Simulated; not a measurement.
**Calculated gradients around a point defect for SnSe with Te replacing Se**

Defect: Te replacing Se, neutral cell, 32 atoms; a supercell of SnSe (space group Pnma) built from a computed structure from the Materials Project (it need not be an observed phase), with the ions relaxed around the defect (PBE).

```cif
data_structure
_symmetry_space_group_name_H-M 'P 1'
_symmetry_Int_Tables_number 1
_cell_length_a 11.6645
_cell_length_b 8.2525
_cell_length_c 9.4018
_cell_angle_alpha 90.000
_cell_angle_beta 90.000
_cell_angle_gamma 90.000
_cell_volume 905.03
loop_
_atom_site_label
_atom_site_type_symbol
_atom_site_fract_x
_atom_site_fract_y
_atom_site_fract_z
_atom_site_occupancy
Sn1 Sn 0.61754 0.37532 0.18787 1
Sn2 Sn 0.61878 0.37629 0.68962 1
Sn3 Sn 0.61754 0.87468 0.18787 1
Sn4 Sn 0.61878 0.87371 0.68962 1
Sn5 Sn 0.87772 0.12500 0.43813 1
Sn6 Sn 0.88086 0.12500 0.93842 1
Sn7 Sn 0.88069 0.62500 0.43736 1
Sn8 Sn 0.87922 0.62500 0.93841 1
Sn9 Sn 0.39142 0.12500 0.32062 1
Sn10 Sn 0.38158 0.12500 0.81173 1
Sn11 Sn 0.38064 0.62500 0.31134 1
Sn12 Sn 0.38486 0.62500 0.81189 1
Sn13 Sn 0.11925 0.38596 0.05022 1
Sn14 Sn 0.12023 0.37613 0.56278 1
Sn15 Sn 0.11925 0.86404 0.05022 1
Sn16 Sn 0.12023 0.87387 0.56278 1
Te17 Te 0.13977 0.12500 0.26526 1
Se18 Se 0.14595 0.12500 0.75938 1
Se19 Se 0.14514 0.62500 0.25668 1
Se20 Se 0.14852 0.62500 0.76239 1
Se21 Se 0.64202 0.12500 0.49222 1
Se22 Se 0.64521 0.12500 0.99016 1
Se23 Se 0.64576 0.62500 0.49067 1
Se24 Se 0.64402 0.62500 0.98953 1
Se25 Se 0.35503 0.37481 0.00952 1
Se26 Se 0.35619 0.37824 0.51312 1
Se27 Se 0.35503 0.87519 0.00952 1
Se28 Se 0.35619 0.87176 0.51312 1
Se29 Se 0.85183 0.37531 0.23970 1
Se30 Se 0.85448 0.37522 0.74009 1
Se31 Se 0.85183 0.87469 0.23970 1
Se32 Se 0.85448 0.87478 0.74009 1
```

Atom numbers follow the list; atoms alike are taken as one site, whose name carries the number of the first.

The defect sits at fractional position (0.1398, 0.1250, 0.2653).

Level of theory: DFT, PBE, plane waves and PAW, scalar-relativistic, 420 eV cutoff, Γ-centred 2×3×2 k-points, Fermi–Dirac smearing 0.01 eV.

V_zz is the principal component of the electric field gradient with the largest magnitude, and η = (V_xx − V_yy)/V_zz.

The last gradient column comes from a run on the pure host: its own cell of 8 atoms at the same lattice, PBE, 3×8×7 k-points, ions relaxed with PBE. Small differences can come from the two k-meshes.

Q: What gradients do the nuclei at and around the defect feel?

A: The run is not spin-polarised.

```
site  atoms alike  distance (Å)  V_zz (10²¹ V/m²)     η  V_zz (η) in the pure host
  Te            1          0.00             -8.53  0.76            Se -6.74 (0.17)
Sn13            2          2.96             -9.66  0.46               -9.84 (0.35)
 Sn9            1          2.98             -9.58  0.29               -9.84 (0.35)
 Sn5            1          3.46             -8.95  0.24               -9.84 (0.35)
Sn14            2          3.49             -9.44  0.41               -9.84 (0.35)
Se29            2          3.95             -7.35  0.21               -6.74 (0.17)
Se19            1          4.13             -6.67  0.92               -6.74 (0.17)
 Sn2            2          7.17            -10.03  0.34               -9.84 (0.35)
Se24            1          7.56             -7.09  0.23               -6.74 (0.17)
```

The nearest sites are listed, then the nearest (where missing) and the farthest of each element, and those where the tensor moves most: 9 of 24 sites, with |V_zz| up to 10.65 on the others.

Against the pure host, among the host's own atoms, the gradient tensor moves most on Se19 at 4.13 Å, by 3.08 along its most changed direction (V_zz from -6.74 to -6.67); on Se24, the farthest listed (7.56 Å), it moves by 0.66.

The impurity has 6 Sn at 2.96–3.49 Å.

The defect repeats with the cell of 32 atoms, so it feels its images. Se19, Sn2 and Se24 lie about as near to a second image as to the first, so V_zz and η there (zeros too) aren't those beside a lone defect. The relaxation keeps the site symmetry m of the start, so the impurity can move only within its mirror plane; a start off the site could end lower. Without spin–orbit coupling the gradients at and beside Te can be off by some per cent, at some sites by more. Where η is near 1 the sign of V_zz means little.

Of two timed runs behind this (inputs of 8 to 32 atoms), the shorter took 5.8 min of wall time and the longer 7 min, on 1 to 4 threads of Arm Neoverse N1 or Intel Xeon Platinum 8259CL (Skylake/Cascade Lake). Launch command of the longer: `dft run input.yaml --threads 4 --pin off --max-ram 8192MiB --backend cpu --events-out ev --progress --plain --runs-dir out`. The machines were shared, so the times are rough. The program was a development build.
